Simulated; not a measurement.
# CaMg2: further runs on the relaxed cell

The task here is to estimate one member of a computed series from the others.

Computed with an electronic-structure code (DFT PBE, scalar-relativistic, plane waves, PAW, unless a step's input says otherwise).

## The starting structure

It takes space group P6_3/mmc (No. 194, hexagonal). Conventional cell: a = 6.246 Å, b = 6.246 Å, c = 10.055 Å, α = 90.00°, β = 90.00°, γ = 120.00°. Around Ca (site symmetry 3m) lie 12 Mg at 3.60 to 3.66 Å and 4 Ca at 3.78 to 3.81 Å. Around Mg (site symmetry -3m) lie 6 Mg at 3.11 Å. Around Mg (site symmetry mm2) lie 6 Mg at 3.08 to 3.17 Å.

As a file:

```
Ca Mg
1.0
     6.24633    0.00000    0.00000
    -3.12316    5.40948    0.00000
     0.00000    0.00000   10.05460
Ca Mg
4 8
Direct
  0.33333 0.66667 0.06185
  0.66667 0.33333 0.56185
  0.33333 0.66667 0.43815
  0.66667 0.33333 0.93815
  0.00000 0.00000 0.00000
  0.00000 0.00000 0.50000
  0.83106 0.66213 0.25000
  0.16894 0.83106 0.75000
  0.33787 0.16894 0.25000
  0.16894 0.33787 0.75000
  0.83106 0.16894 0.25000
  0.66213 0.83106 0.75000
```

It is the result of an earlier relaxation at this level (volume 28.31 Å³/atom; gap on the mesh: none (metal)).

Set-up of the first run:

input.yaml

```yaml
crystal:
  lattice:
    - [6.2463258172, 0.0, 0.0]
    - [-3.1231629086, 5.409476838, 0.0]
    - [0.0, 0.0, 10.0546031155]
  atoms:
    - { symbol: Ca, position: [0.3333333333, 0.6666666667, 0.0618545252] }
    - { symbol: Ca, position: [0.6666666667, 0.3333333333, 0.5618545252] }
    - { symbol: Ca, position: [0.3333333333, 0.6666666667, 0.4381454748] }
    - { symbol: Ca, position: [0.6666666667, 0.3333333333, 0.9381454748] }
    - { symbol: Mg, position: [0.0, 0.0, 0.0] }
    - { symbol: Mg, position: [0.0, 0.0, 0.5] }
    - { symbol: Mg, position: [0.8310632286, 0.6621264571, 0.25] }
    - { symbol: Mg, position: [0.1689367714, 0.8310632286, 0.75] }
    - { symbol: Mg, position: [0.3378735429, 0.1689367714, 0.25] }
    - { symbol: Mg, position: [0.1689367714, 0.3378735429, 0.75] }
    - { symbol: Mg, position: [0.8310632286, 0.1689367714, 0.25] }
    - { symbol: Mg, position: [0.6621264571, 0.8310632286, 0.75] }
basis:
  ecutwfc: 420
kpoints:
  mp_grid: { grid: [9, 9, 4] }
hamiltonian:
  xc: pbesol
scf:
  occupations: { method: gaussian, width: 0.1 }
output:
  forces: true
  stress: true
  eigenvalues: true
relax:
  adjacent_minimum: "off"
  f_tol: 0.005
  max_steps: 50
  cell: { stress_tol: 0.05 }
```

Started as:

```sh
dft run input.yaml --threads 4 --pin off --max-ram 10240MiB --backend cpu --events-out ev --progress --plain --runs-dir out
```

Among the steps run: The cell under PBEsol; The cell under PBE+D3(BJ); The cell under LDA; Relaxing with r2SCAN.

One of the session's tables, all rows but one given; the rest of the session is left out.

It belongs to the step «Relaxed cells side by side». 

| functional | a (Å) | b (Å) | c (Å) | volume (Å³/atom) |
| --- | --- | --- | --- | --- |
| PBE | 6.246 | 6.246 | 10.055 | 28.31 |
| PBEsol | 6.193 | 6.193 | 9.971 | 27.60 |
| PBE+D3(BJ) | ? | ? | ? | ? |
| LDA | 6.100 | 6.100 | 9.816 | 26.35 |
| r2SCAN | 6.239 | 6.239 | 10.063 | 28.27 |

Estimate the missing values for PBE+D3(BJ).

As computed: a (Å): 6.142; b (Å): 6.142; c (Å): 9.894; volume (Å³/atom): 26.94. In the column «a (Å)» it lies between LDA (6.100) and PBEsol (6.193).

Wall time of the runs with 12 atoms in the input, where recorded: PBEsol cell relaxation, 36 s; PBE+D3(BJ) cell relaxation, 36 s; PBE cell relaxation, 40 s; LDA cell relaxation, 42 s; r2SCAN cell relaxation, 59 s. They ran on 4 threads of AMD EPYC 7R32 (Zen 2). The times give a sense of scale, and aren't a controlled comparison. The hosts were shared, so the times are rough. The program was a development build.
